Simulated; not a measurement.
Crystal: FeI2.

```
I Fe
1.0
     4.04000    0.00000    0.00000
    -2.02000    3.49874    0.00000
     0.00000    0.00000    6.75000
I Fe
2 1
Direct
  0.66667 0.33333 0.75000
  0.33333 0.66667 0.25000
  0.00000 0.00000 0.00000
```

```yaml
Program: an electronic-structure code
Task: relaxation of cell and atoms
Functional: PBE
Dispersion: D4
Potentials_or_basis: built-in PAW
Cutoff: "420 eV (not typed: the program's choice for these potentials)"
k_mesh: 8 × 8 × 4
Occupations: fermi-dirac, width 0.05 eV
Spin: collinear spin, ferromagnetic start
Starting_moments: "[0.0, 0.0, 3.0] μB"
```

At the start: volume 31.80 Å³/atom.

Problem. How do energy, volume and symmetry change on relaxing?

Solution. It ends after 6 steps and the volume is 29.83 Å³/atom (-6.2 %); space group P-3m1 (No. 164, to 0.05 Å); moment 4.00 μB per cell.

Step by step:
```tsv
step	energy change (eV)	largest force (eV/Å)	volume (Å³)
1	0.0000	0.5812	95.41
2	-0.0295	0.5783	93.42
3	-0.0862	0.0410	90.48
4	-0.0876	0.0098	89.55
5	-0.0877	0.0022	89.50
6	-0.0866	0.0023	89.50
```

Final structure:
```
CELL_PARAMETERS angstrom
3.94173 0.00000 0.00000
-1.97086 3.41364 0.00000
0.00000 0.00000 6.65143
ATOMIC_POSITIONS crystal
I 0.66667 0.33333 0.75693
I 0.33333 0.66667 0.24307
Fe 0.00000 0.00000 0.00000
```

Caveat: the plane-wave basis is chosen anew once the cell has moved, so the energies of steps on either side of that aren't comparable.

Time and hardware: the PBE+D4 cell relaxation behind this (3 atoms in its input) needed 35 s of wall time on 2 threads of Intel Xeon 6975P-C (Granite Rapids), with a peak memory of 0.55 GiB. Command: `dft run input.yaml --threads 2 --pin off --max-ram 5632MiB --backend cpu --events-out ev --progress --plain --runs-dir out`. The host was shared with other jobs. The program was a development build.
